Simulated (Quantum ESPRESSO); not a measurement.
**InP (F-43m): modes at Γ and the response to a field**

Aim: the zone-centre modes of InP (F-43m).

Program: Quantum ESPRESSO 7.5. Level of theory: DFT PBE, scalar-relativistic, plane waves, PseudoDojo norm-conserving pseudopotentials. Results are calculated unless marked as measured.

**Measured values to reproduce.**

For InP, zinc blende (B3) (undoped (001) wafer, vertical gradient freeze, not indented), “Effect of the Indentation Load on the Raman Spectra of the InP Crystal” (2022, pmc:9331096) gives, by confocal micro-Raman, 532 nm: Raman mode (TO) 306.9 ± 0.3 cm⁻¹ [TO mode is forbidden in backscattering from a (001) surface, so the line is weak].

The database entry behind the starting cell differs from later determinations by our own check (0.1 to 0.3 % short, probably kX units), so it need not match the best structure at ambient conditions.

## (1) The starting structure

The structure is cubic, space group F-43m (No. 216). The conventional cell has a = 5.861 Å, b = 5.861 Å, c = 5.861 Å, α = 90.00°, β = 90.00°, γ = 90.00°. Nearest to In lie 4 P at 2.54 Å. Nearest to P lie 4 In at 2.54 Å. Farther neighbours are not listed.

## (2) A probe with smearing

Before anything dear is run, a loose run with smearing shows whether this is a metal and how far the cell is from rest.

File probe.in:

```
&control
   calculation = 'scf'
   prefix = 'x'
   outdir = './tmp'
   pseudo_dir = './pseudo'
   tprnfor = .true.
   tstress = .true.
   verbosity = 'high'
/
&system
   ibrav = 2
   celldm(1) = 11.07568482
   nat = 2
   ntyp = 2
   ecutwfc = 77.0
   occupations = 'smearing'
   smearing = 'gaussian'
   degauss = 0.01
/
&electrons
   conv_thr = 1.0d-07
   mixing_beta = 0.7
   electron_maxstep = 100
/
ATOMIC_SPECIES
 In    114.8180  In.upf
 P      30.9738  P.upf
ATOMIC_POSITIONS crystal
 In     0.000000000   0.000000000   0.000000000
 P      0.250000000   0.250000000   0.250000000
K_POINTS automatic
 6 6 6 0 0 0
```

The run is started by

```bash
$ OMP_NUM_THREADS=1 mpirun -n 4 pw.x -nk 4 -in probe.in > probe.out
```

Log:

```text
[banners, grids, parts of the stress and lines that vanish by symmetry left out]
Program PWSCF v.7.5
     bravais-lattice index     =            2
     lattice parameter (alat)  =      11.0757  a.u.
[...]
kinetic-energy cutoff     =      77.0000  Ry
     charge density cutoff     =     308.0000  Ry
     scf convergence threshold =      1.0E-07
[...]
Exchange-correlation= PBE
                           (   1   4   3   4   0   0   0)
[...]
24 Sym. Ops. (no inversion) found
[...]
(     0          1          0      )
                  (     0          0          1      )
[...]
(  0.0000000  1.0000000  0.0000000 )
                  (  0.0000000  0.0000000  1.0000000 )
[...]
(     1          0         -1      )
                  (     0          0         -1      )
[...]
(  0.0000000  1.0000000  0.0000000 )
[...]
(    -1          0          1      )
                  (    -1          0          0      )
[...]
(  0.0000000  0.0000000  1.0000000 )
                  (  0.0000000 -1.0000000  0.0000000 )
[...]
number of k points=    16  Gaussian smearing, width (Ry)=  0.0100
[...]
End of self-consistent calculation
[...]
the Fermi energy is     7.5163 ev
!    total energy              =    -146.78669134 Ry
[...]
convergence has been achieved in   7 iterations
[...]
atom    1 type  1   force =     0.00000000    0.00000000   -0.00000000
     atom    2 type  2   force =    -0.00000000    0.00000000    0.00000000
[...]
Total force =     0.000000     Total SCF correction =     0.000000
[...]
total   stress  (Ry/bohr**3)                   (kbar)     P=       34.14
[...]
XML data file, charge density, pseudopotentials, collected wavefunctions

   JOB DONE.
```

Wall time 3.7 s (4 MPI ranks of Arm Neoverse V2, shared host).

This step gave:

| Item | Value |
| --- | --- |
| volume per atom | 25.17 Å³ |
| pressure | 3.414 GPa |
| gap on the k-mesh | 0.7092 eV |

A gap of 0.71 eV opens on this mesh, so the crystal is taken as an insulator; the start stands at 3.4 GPa.

## (3) Relaxation

The relaxation runs at a cutoff a fifth above that of the response, since stress converges more slowly with the basis than frequencies do. Forces and stress are brought to rest with tight thresholds.

File relax.in:

```
&control
   calculation = 'vc-relax'
   prefix = 'x'
   outdir = './tmp'
   pseudo_dir = './pseudo'
   tprnfor = .true.
   tstress = .true.
   forc_conv_thr = 2.0d-05
   etot_conv_thr = 1.0d-07
   nstep = 40
/
&system
   ibrav = 2
   celldm(1) = 11.07568482
   nat = 2
   ntyp = 2
   ecutwfc = 92
   occupations = 'fixed'
   nbnd = 11
/
&electrons
   conv_thr = 1.0d-11
   mixing_beta = 0.7
   electron_maxstep = 100
/
&ions
/
&cell
   press_conv_thr = 0.2
/
ATOMIC_SPECIES
 In    114.8180  In.upf
 P      30.9738  P.upf
ATOMIC_POSITIONS crystal
 In     0.000000000   0.000000000   0.000000000
 P      0.250000000   0.250000000   0.250000000
K_POINTS automatic
 8 8 8 0 0 0
```

The run is started by

```bash
$ OMP_NUM_THREADS=1 mpirun -n 4 pw.x -nk 4 -in relax.in > relax.out
```

Log:

```text
[banners, grids, parts of the stress and lines that vanish by symmetry left out]
[banner, memory and clock lines left out]
Program PWSCF v.7.5

[...]
kinetic-energy cutoff     =      92.0000  Ry
     charge density cutoff     =     368.0000  Ry
     scf convergence threshold =      1.0E-11
[...]
energy convergence thresh.=      1.0E-07
     force convergence thresh. =      2.0E-05
     press convergence thresh. =      2.0E-01
     Exchange-correlation= PBE
                           (   1   4   3   4   0   0   0)
[...]
24 Sym. Ops. (no inversion) found
[...]
number of k points=    29
[...]
End of self-consistent calculation
[...]
highest occupied, lowest unoccupied level (ev):     7.1418    7.8532
!    total energy              =    -146.78750831 Ry
[...]
convergence has been achieved in  11 iterations
[...]
atom    1 type  1   force =    -0.00000000    0.00000000    0.00000000
     atom    2 type  2   force =    -0.00000000    0.00000000    0.00000000
     Total force =     0.000000     Total SCF correction =     0.000000
[...]
total   stress  (Ry/bohr**3)                   (kbar)     P=       34.05
[...]
number of bfgs steps    =   0
[...]
CELL_PARAMETERS (alat= 11.07568482)
[...]
ATOMIC_POSITIONS (crystal)
In               0.0000000000       -0.0000000000        0.0000000000
P                0.2500000000        0.2500000000        0.2500000000
[...]
New effective cutoffs (rho, wfc):  362.67   90.93
[...]
End of self-consistent calculation
[...]
highest occupied, lowest unoccupied level (ev):     6.9217    7.5380
!    total energy              =    -146.78862529 Ry
[...]
convergence has been achieved in   8 iterations
[...]
atom    1 type  1   force =    -0.00000000    0.00000000    0.00000000
     atom    2 type  2   force =     0.00000000    0.00000000    0.00000000
     Total force =     0.000000     Total SCF correction =     0.000000
[...]
total   stress  (Ry/bohr**3)                   (kbar)     P=       21.56
[...]
number of bfgs steps    =   1
[...]
CELL_PARAMETERS (alat= 11.07568482)
[...]
ATOMIC_POSITIONS (crystal)
In               0.0000000000        0.0000000000        0.0000000000
P                0.2500000000        0.2500000000        0.2500000000
[...]
New effective cutoffs (rho, wfc):  358.12   89.79
[...]
End of self-consistent calculation
[...]
highest occupied, lowest unoccupied level (ev):     6.6860    7.1983
!    total energy              =    -146.78930564 Ry
[...]
convergence has been achieved in   9 iterations
[...]
atom    1 type  1   force =     0.00000000    0.00000000    0.00000000
     atom    2 type  2   force =     0.00000000    0.00000000    0.00000000
     Total force =     0.000000     Total SCF correction =     0.000000
[...]
total   stress  (Ry/bohr**3)                   (kbar)     P=        8.97
[...]
number of bfgs steps    =   2
[...]
CELL_PARAMETERS (alat= 11.07568482)
[...]
ATOMIC_POSITIONS (crystal)
[...]
New effective cutoffs (rho, wfc):  354.86   88.97
[...]
End of self-consistent calculation
[...]
highest occupied, lowest unoccupied level (ev):     6.5184    6.9554
!    total energy              =    -146.78946062 Ry
[...]
convergence has been achieved in   8 iterations
[...]
atom    1 type  1   force =    -0.00000000   -0.00000000    0.00000000
     atom    2 type  2   force =     0.00000000    0.00000000    0.00000000
     Total force =     0.000000     Total SCF correction =     0.000000
[...]
total   stress  (Ry/bohr**3)                   (kbar)     P=        0.51
[...]
number of bfgs steps    =   3
[...]
CELL_PARAMETERS (alat= 11.07568482)
[...]
ATOMIC_POSITIONS (crystal)
[...]
New effective cutoffs (rho, wfc):  354.67   88.92
[...]
End of self-consistent calculation
[...]
highest occupied, lowest unoccupied level (ev):     6.5083    6.9406
!    total energy              =    -146.78946116 Ry
[...]
convergence has been achieved in   8 iterations
[...]
atom    1 type  1   force =     0.00000000   -0.00000000    0.00000000
     atom    2 type  2   force =    -0.00000000    0.00000000   -0.00000000
     Total force =     0.000000     Total SCF correction =     0.000000
[...]
total   stress  (Ry/bohr**3)                   (kbar)     P=        0.01
[...]
number of bfgs steps    =   4
[...]
small trust_radius: resetting bfgs history
[...]
CELL_PARAMETERS (alat= 11.07568482)
[...]
ATOMIC_POSITIONS (crystal)
[...]
New effective cutoffs (rho, wfc):  354.66   88.92
[...]
End of self-consistent calculation
[...]
highest occupied, lowest unoccupied level (ev):     6.5082    6.9405
!    total energy              =    -146.78946116 Ry
[...]
convergence has been achieved in   3 iterations
[...]
atom    1 type  1   force =    -0.00000000   -0.00000000   -0.00000000
     atom    2 type  2   force =    -0.00000000    0.00000000    0.00000000
     Total force =     0.000000     Total SCF correction =     0.000000
[...]
total   stress  (Ry/bohr**3)                   (kbar)     P=        0.01
[...]
bfgs converged in   6 scf cycles and   5 bfgs steps
[...]
End of BFGS Geometry Optimization
     Final enthalpy           =    -146.7894611558 Ry
     File ./tmp/x.bfgs deleted, as requested
[...]
CELL_PARAMETERS (alat= 11.07568482)
[...]
ATOMIC_POSITIONS (crystal)
In               0.0000000000        0.0000000000       -0.0000000000
P                0.2500000000        0.2500000000        0.2500000000
[...]
Final scf calculation at the relaxed structure.
[...]
kinetic-energy cutoff     =      92.0000  Ry
     charge density cutoff     =     368.0000  Ry
     scf convergence threshold =      1.0E-13
[...]
press convergence thresh. =      2.0E-01
     Exchange-correlation= PBE
                           (   1   4   3   4   0   0   0)
[...]
24 Sym. Ops. (no inversion) found
[...]
number of k points=    29
[...]
c_bands:  1 eigenvalues not converged
     c_bands:  1 eigenvalues not converged
[...]
End of self-consistent calculation
[...]
highest occupied, lowest unoccupied level (ev):     6.5082    6.9405
!    total energy              =    -146.78946391 Ry
[...]
convergence has been achieved in  13 iterations
[...]
atom    1 type  1   force =     0.00000000    0.00000000    0.00000000
     atom    2 type  2   force =     0.00000000    0.00000000   -0.00000000
     Total force =     0.000000     Total SCF correction =     0.000000
[...]
total   stress  (Ry/bohr**3)                   (kbar)     P=       -0.00
[...]
XML data file, charge density, pseudopotentials, collected wavefunctions
```

It took 46 s on 4 MPI ranks; 3.1 min of CPU time.

The steps of the relaxation:

| step | energy less that of the first step (eV) | largest force (eV/Å) | pressure (GPa) | volume (Å³) |
| --- | --- | --- | --- | --- |
| 1 | 0.0000 | 0.0000 | 3.40 | 50.33 |
| 2 | -0.0152 | 0.0000 | 2.16 | 51.21 |
| 3 | -0.0245 | 0.0000 | 0.90 | 52.19 |
| 4 | -0.0266 | 0.0000 | 0.05 | 52.91 |
| 5 | -0.0266 | 0.0000 | 0.00 | 52.96 |
| 6 | -0.0266 | 0.0000 | 0.00 | 52.96 |
| 7 | -0.0266 | 0.0000 | 0.00 | 52.96 |

| conventional cell, symmetrised | before | after | change |
| --- | --- | --- | --- |
| a (Å) | 5.861 | 5.961 | +1.7 % |
| b (Å) | 5.861 | 5.961 | +1.7 % |
| c (Å) | 5.861 | 5.961 | +1.7 % |
| volume (Å³/atom) | 25.17 | 26.48 | +5.2 % |

The relaxed structure:

```
In P
1.0
    -2.98054    0.00000    2.98054
     0.00000    2.98054    2.98054
    -2.98054    2.98054    0.00000
In P
1 1
Direct
  0.00000 0.00000 0.00000
  0.25000 0.25000 0.25000
```

The last row of the table of steps is pw.x's closing run on a basis chosen anew for the final cell, so its energy can jump.

Read from the output:

| Quantity | Value |
| --- | --- |
| volume per atom | 26.48 Å³ |
| pressure | 0 GPa |
| gap on the k-mesh | 0.4323 eV |

The volume changes by +5.2 % from the cell with which this run began.

## (4) Ground state

The response is built on this ground state, so it is converged far tighter than an energy would need. With a gap, occupations are fixed, which also allows the response to an electric field.

File scf.in:

```
&control
   calculation = 'scf'
   prefix = 'x'
   outdir = './tmp'
   pseudo_dir = './pseudo'
   tprnfor = .true.
   tstress = .true.
/
&system
   ibrav = 2
   celldm(1) = 11.26479188
   nat = 2
   ntyp = 2
   ecutwfc = 77.0
   occupations = 'fixed'
   nbnd = 11
/
&electrons
   conv_thr = 1.0d-12
   mixing_beta = 0.7
   electron_maxstep = 100
/
ATOMIC_SPECIES
 In    114.8180  In.upf
 P      30.9738  P.upf
ATOMIC_POSITIONS crystal
 In     0.000000000   0.000000000   0.000000000
 P      0.250000000   0.250000000   0.250000000
K_POINTS automatic
 8 8 8 0 0 0
```

The run is started by

```bash
$ OMP_NUM_THREADS=1 mpirun -n 4 pw.x -nk 4 -in scf.in > scf.out
```

Log:

```text
[banners, grids, parts of the stress and lines that vanish by symmetry left out]
[banner, memory and clock lines left out]
Program PWSCF v.7.5

[...]
kinetic-energy cutoff     =      77.0000  Ry
     charge density cutoff     =     308.0000  Ry
     scf convergence threshold =      1.0E-12
[...]
Exchange-correlation= PBE
                           (   1   4   3   4   0   0   0)
[...]
24 Sym. Ops. (no inversion) found
[...]
number of k points=    29
[...]
End of self-consistent calculation
[...]
highest occupied, lowest unoccupied level (ev):     6.5082    6.9405
!    total energy              =    -146.78943635 Ry
[...]
convergence has been achieved in  13 iterations
[...]
atom    1 type  1   force =     0.00000000    0.00000000   -0.00000000
     atom    2 type  2   force =     0.00000000    0.00000000   -0.00000000
     Total force =     0.000000     Total SCF correction =     0.000000
[...]
total   stress  (Ry/bohr**3)                   (kbar)     P=       -0.05
[...]
XML data file, charge density, pseudopotentials, collected wavefunctions
```

Elapsed: 8.9 s, on 4 MPI ranks.

This step gave:

```yaml
pressure: -0.005 GPa
```

The cell stands at -0.005 GPa, close enough for phonons.

(Continued in part 2 of 5.)

[Host names and launcher messages were left out of these logs when they were recorded.]

[Logs are printed without paths, hosts, clocks, repeated set-up lines and the standing remarks that a program may print on its own settings, such as how far it seeks lower states.]

[Hosts, paths, dates, database ids (printed as entryN), source tags and the programs' standing remarks are cut or masked in the printed files.]
